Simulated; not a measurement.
Random displacements in GaN

All numbers below come from DFT r2SCAN, scalar-relativistic, plane waves, PAW. The runs took a 500 eV cutoff, a Γ-centred 12×12×6 mesh and Gaussian smearing (0.05 eV). No spin polarisation. Energies are free energies at this smearing, counted from the undisturbed cell; pressure is positive in compression.

The undisturbed cell (relaxed at this level):

```
CELL_PARAMETERS angstrom
3.18310 0.00000 0.00000
-1.59155 2.75664 0.00000
0.00000 0.00000 5.18360
ATOMIC_POSITIONS crystal
Ga 0.33333 0.66667 0.99911
Ga 0.66667 0.33333 0.49911
N 0.33333 0.66667 0.37589
N 0.66667 0.33333 0.87589
```

The atoms are displaced (Å, in the unstrained cell):

```csv
atom,ux,uy,uz
Ga1,0.003,-0.291,-0.135
Ga2,0.083,0.242,0.105
N3,-0.212,0.035,0.129
N4,0.126,0.014,-0.099
```

Strain (Voigt, engineering shear): (-0.0087, -0.0036, 0.0054, -0.0190, -0.0254, 0.0009).

Task: What are the energy change, the stress and the forces?

Result: ΔE = 733.3 meV/atom; stress (xx, yy, zz, yz, xz, xy; compression positive) (49.91, 7.14, 22.70, -5.74, -3.15, 27.75) GPa; gap on the mesh 1.42 eV.
```
atom Fx (eV/Å) Fy Fz
 Ga1       4.52   3.43   4.24
 Ga2      -7.88  -4.42  -1.46
  N3       8.36   4.06  -4.75
  N4      -5.01  -3.08   1.97
```

Cost: 1 run of about 1.6 core-minutes, on Oxide Virtual Turin-like Processor (Zen 5) (shared hosts).